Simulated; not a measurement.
HfPd:

```
CELL_PARAMETERS angstrom
3.30558 0.00000 0.00000
0.00000 3.30558 0.00000
0.00000 0.00000 3.30558
ATOMIC_POSITIONS crystal
Hf 0.00000 0.00000 0.00000
Pd 0.50000 0.50000 0.50000
```

The cell comes from a database or a generator and needn't be the stable form of this composition.

```yaml
Program: an electronic-structure code
Task: relaxation of cell and atoms
Functional: LDA
Potentials_or_basis: built-in PAW
Cutoff: "420 eV (not typed: the program's choice for these potentials)"
k_mesh: 8 × 8 × 8
Occupations: fermi-dirac, width 0.05 eV
Spin: no spin polarisation
```

At the start: volume 18.06 Å³/atom.

**Question.** Where does the relaxation end?

**Answer.** It ends after 5 steps and the volume is 17.27 Å³/atom (-4.4 %); space group Pm-3m (No. 221, to 0.05 Å).

The path:
```csv
step,energy change (eV),largest force (eV/Å),volume (Å³)
1,0.0000,0.0000,36.12
2,-0.0366,0.0000,34.78
3,-0.0376,0.0000,34.52
4,-0.0376,0.0000,34.54
5,-0.0373,0.0000,34.54
```

Final structure:
```
Hf Pd
1.0
     3.25664    0.00000    0.00000
     0.00000    3.25664    0.00000
     0.00000    0.00000    3.25664
Hf Pd
1 1
Direct
  0.00000 0.00000 0.00000
  0.50000 0.50000 0.50000
```

Caveat: the plane-wave basis is chosen anew once the cell has moved, so the energies of steps on either side of that aren't comparable; the PAW data sets come from PBE, with cores solved anew for the run's functional, which leaves a small shift of forces and pressure.

The LDA cell relaxation behind this (2 atoms in its input) needed 2.6 s (wall time) on 2 threads of AMD EPYC 9R45 (Zen 5), with a peak memory of 0.41 GiB. Launch command: `dft run input.yaml --threads 2 --pin off --max-ram 5632MiB --backend cpu --events-out ev --progress --plain --runs-dir out`. The host was shared, and the program was a development build.
